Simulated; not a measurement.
**Na on a Zn site in ZnSe**

All numbers are calculated (PBE, collinear spin where a state has unpaired electrons to hold, no spin-orbit coupling; PAW set soft_2, 420 eV, k-mesh 2×2×2 shifted by half a step), not measured.

The relaxed host crystal (Kohn–Sham gap 1.15 eV over the whole zone):

```
CELL_PARAMETERS angstrom
0.00000 2.86588 2.86588
2.86588 0.00000 2.86588
2.86588 2.86588 0.00000
ATOMIC_POSITIONS crystal
Zn 0.00000 0.00000 0.00000
Se 0.75000 0.75000 0.75000
```

Supercell of 32 atoms, rows of the matrix [[1,-3,1],[1,1,-3],[1,1,1]] times the cell vectors; Na on a Zn site at (0.000, 0.000, 0.000) in fractions of the cell above. Atoms are relaxed at the host's cell; charged cells sit in a uniform background.

The defect was relaxed in the charges 0, -1. Distances from the Na atom (Å), by shell of the perfect crystal:

| shell | perfect crystal | state A | state B |
| --- | --- | --- | --- |
| 4 Se | 2.48 | 2.71 | 2.68 |

| state | moment of the cell (μB) | moment on Na (μB) | gap of the cell on the mesh (eV) | carriers |
| --- | --- | --- | --- | --- |
| A | 1.00 | 0.01 | 0.00 | in a band of the host or near its edge |
| B | 0.00 | 0.00 | 2.86 | none in the bands |

On this mesh the host's own supercell has a gap of 2.97 eV.

**Question.** Which state has which charge?

**Answer.** A has charge 0; B has charge -1.

**Question.** What do these numbers say about the valence and the carriers?

**Answer.** At charge 0 a carrier lies in a band of the host or at its edge (levels aligned by the semicore states), so it isn't shown to be bound to the defect (semilocal functionals spread carriers too far and can miss a bound one), and no level is taken from that state.

**Question.** Which charge does the defect take as the Fermi level crosses the gap?

**Answer.** No transition between neighbouring charges can be given. Lowest charge for a Fermi level at mid gap: -1, at the conduction band bottom: -1 (among the charges 0, -1). With the Fermi level at the valence band top the state -1 costs 1.07 eV, and 0.49 eV with the Fermi level at mid gap, which lies 0.58 eV above the valence band top; atoms are taken from and to the elements' standard states.

No formation energy is given for the neutral state, since the neutral cell holds a carrier in a band.

Relaxed cell at charge -1:

```
ZnSe Na_Zn charge -1
1.0
    -5.7318    5.7318   -5.7318
    -5.7318   -5.7318    5.7318
     5.7318    5.7318    5.7318
Na Zn Se
1 15 16
Direct
  0.7500 0.7500 0.5000
  0.4951 0.9989 0.5000
  0.4951 0.7500 0.7489
  0.2500 0.2500 0.5000
  0.2538 0.0049 0.7549
  0.2500 0.7500 0.0000
  0.9989 0.4951 0.5000
  0.0049 0.2538 0.7549
  0.0049 0.0049 0.0038
  0.9989 0.7500 0.2451
  0.7500 0.4951 0.7489
  0.7500 0.2500 0.0000
  0.7500 0.9989 0.2451
  0.5011 0.5011 0.9962
  0.5011 0.2462 0.2511
  0.2462 0.5011 0.2511
  0.0202 0.0202 0.7702
  0.7500 0.2467 0.7508
  0.7500 0.0008 0.9967
  0.4992 0.4992 0.7459
  0.5041 0.2533 0.0033
  0.4992 0.9959 0.2492
  0.2467 0.7500 0.7508
  0.2533 0.5041 0.0033
  0.2533 0.2533 0.2541
  0.2467 0.0008 0.5000
  0.0008 0.7500 0.9967
  0.9959 0.4992 0.2492
  0.0008 0.2467 0.5000
  0.7500 0.7500 0.2298
  0.7500 0.4798 0.5000
  0.4798 0.7500 0.5000
```

Caveats: semilocal functionals make gaps too small, which shifts levels too; small supercell, so energies and levels can be off by tenths of an eV; the atoms kept the symmetry of the start, so a distorted state could lie lower; the program doubts the potential alignment, as is usual in cells this small.

Time and hardware: 6 of the runs behind this took 1.2 s to 2.4 min of wall time each (median 12 s), on 8 threads of Arm Neoverse V1. Among them: PBE cell relaxation (2 atoms), 2.2 s; PBE phonon run, 9.1 s; PBE single point (32 atoms), 14 s; PBE relaxation (2 runs, 32 atoms), 45 s to 2.4 min each. Launch command: `dft run input.yaml --threads 8 --pin off --max-ram 16384MiB --backend cpu --events-out ev --progress --plain --runs-dir out`. This isn't a like-for-like benchmark. The machines were shared with other jobs. The program was a development build.
